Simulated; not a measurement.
# SbOF: the cost of one run

All numbers below are computed with an electronic-structure code (DFT, r2SCAN, no spin polarisation, plane waves, PAW).

## (1) The cell

It takes space group Pnma (No. 62, orthorhombic). Conventional cell: a = 8.858 Å, b = 4.092 Å, c = 5.474 Å, α = 90.00°, β = 90.00°, γ = 90.00°. O (site symmetry m) is surrounded by 3 Sb at 1.99 to 2.16 Å. F (site symmetry m) has 1 Sb at 1.95 Å as nearest neighbours. Sb (site symmetry m) has 1 F at 1.95 Å and 3 O at 1.99 to 2.16 Å as nearest neighbours.

Structure file:

```
O F Sb
1.0
     8.85784    0.00000    0.00000
     0.00000    4.09199    0.00000
     0.00000    0.00000    5.47363
O F Sb
4 4 4
Direct
  0.05420 0.75000 0.09030
  0.44580 0.25000 0.59030
  0.55420 0.75000 0.40970
  0.94580 0.25000 0.90970
  0.26620 0.25000 0.04730
  0.23380 0.75000 0.54730
  0.76620 0.25000 0.45270
  0.73380 0.75000 0.95270
  0.07071 0.25000 0.21242
  0.42929 0.75000 0.71242
  0.57071 0.25000 0.28758
  0.92929 0.75000 0.78758
```

The first density is read from a saved solution for the starting cell.

## (2) The relaxation

Input file input.yaml:

```yaml
crystal:
  lattice:
    - [8.857837, 0.0, 0.0]
    - [0.0, 4.091995, 0.0]
    - [0.0, 0.0, 5.47363]
  atoms:
    - { symbol: O, position: [0.0542, 0.75, 0.0903] }
    - { symbol: O, position: [0.4458, 0.25, 0.5903] }
    - { symbol: O, position: [0.5542, 0.75, 0.4097] }
    - { symbol: O, position: [0.9458, 0.25, 0.9097] }
    - { symbol: F, position: [0.2662, 0.25, 0.0473] }
    - { symbol: F, position: [0.2338, 0.75, 0.5473] }
    - { symbol: F, position: [0.7662, 0.25, 0.4527] }
    - { symbol: F, position: [0.7338, 0.75, 0.9527] }
    - { symbol: Sb, position: [0.07071, 0.25, 0.21242] }
    - { symbol: Sb, position: [0.42929, 0.75, 0.71242] }
    - { symbol: Sb, position: [0.57071, 0.25, 0.28758] }
    - { symbol: Sb, position: [0.92929, 0.75, 0.78758] }
  symmetry: { tolerance: 0.0003 }
kpoints:
  mp_grid: { grid: [3, 6, 5], shift: [0, 0, 0] }
magnetization:
  spin_polarized: false
scf:
  occupations: { method: fermi_dirac }
  lower_state_search: "off"
hamiltonian:
  pseudopotentials: { kind: paw }
  xc: r2scan
basis:
  ecutwfc: 500
  fft_grid_basis: typed
relax:
  max_steps: 60
  cell: { p_target: 0.0 }
output:
  forces: true
  stress: true
  eigenvalues: true
  bader: true
  populations: true
  elf: true
  write_potential: true
  volumetric_format: npy
  dos:
    e_range: [-12, 8]
    de: 0.05
    projected: { site_lists: { F: [F], O: [O], Sb: [Sb] } }
checkpoint:
  read: saved_state
```

On the command line:

```
$ dft run input.yaml --threads 2 --pin off --max-ram 3584MiB --backend cpu --events-out ev --progress --plain --runs-dir out
```

**Question.** How long does this run take on 2 threads of Arm Neoverse V1, shared host, and how much memory does it need?

About 4.7 min, with a peak of 1 GiB.
